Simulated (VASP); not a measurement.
Cs:

```xyz
4
Lattice="5.5193 0.0000 0.0000 0.0000 10.0517 0.0000 0.0000 0.0000 8.9881" Properties=species:S:1:pos:R:3 pbc="T T T"
Cs    1.4389    8.9937    6.7411
Cs    4.0804    1.0580    2.2470
Cs    1.4389    6.0838    2.2470
Cs    4.0804    3.9678    6.7411
```

This isn't the form of Cs at room conditions, which is bcc.

- Program: VASP 6.6.1
- Task: single point
- Functional: PBE
- Potentials or basis: VASP PAW PBE potentials, release 64 (Cs_sv)
- Cutoff: 520 eV
- k mesh: 5 × 3 × 3
- Occupations: fermi-dirac, width 0.05 eV
- Spin: no spin polarisation

On this cell: pressure -0.1 GPa; largest force 0.021 eV/Å; band gap on the k mesh none (metal or under the smearing width).

The same run follows on a disturbed copy (atoms moved at random, drawn with an rms of 0.05 Å):

```
Cs
1.0
     5.51926    0.00000    0.00000
     0.00000   10.05168    0.00000
     0.00000    0.00000    8.98807
Cs
4
Cartesian
  1.4280 8.9546 6.7278
  4.0934 0.9953 2.2599
  1.4442 6.1007 2.2464
  4.1082 3.9847 6.7633
```

What does the disturbed cell give?

The energy (extrapolated to zero smearing) moves by +0.0 meV/atom; pressure -0.1 GPa; largest force 0.034 eV/Å; band gap on the k mesh none (metal or under the smearing width).

Forces on the atoms (eV/Å):
```
Cs  -0.010  0.028  0.006
Cs   0.010 -0.001 -0.003
Cs  -0.010 -0.033  0.002
Cs   0.009  0.006 -0.005
```

Stress tensor (GPa, compression positive):
```
-0.13  0.00  0.00
 0.00 -0.16  0.00
 0.00  0.00 -0.04
```

Of two timed runs behind this (PBE single point; inputs of 4 atoms), the shorter took 1.9 min of wall time and the longer 4.1 min, on one MPI rank of Intel Xeon 6975P-C (Granite Rapids). Launch command: `mpirun -np 1 vasp_std > vasp.out`. The hosts were shared with other jobs, which can slow a run.
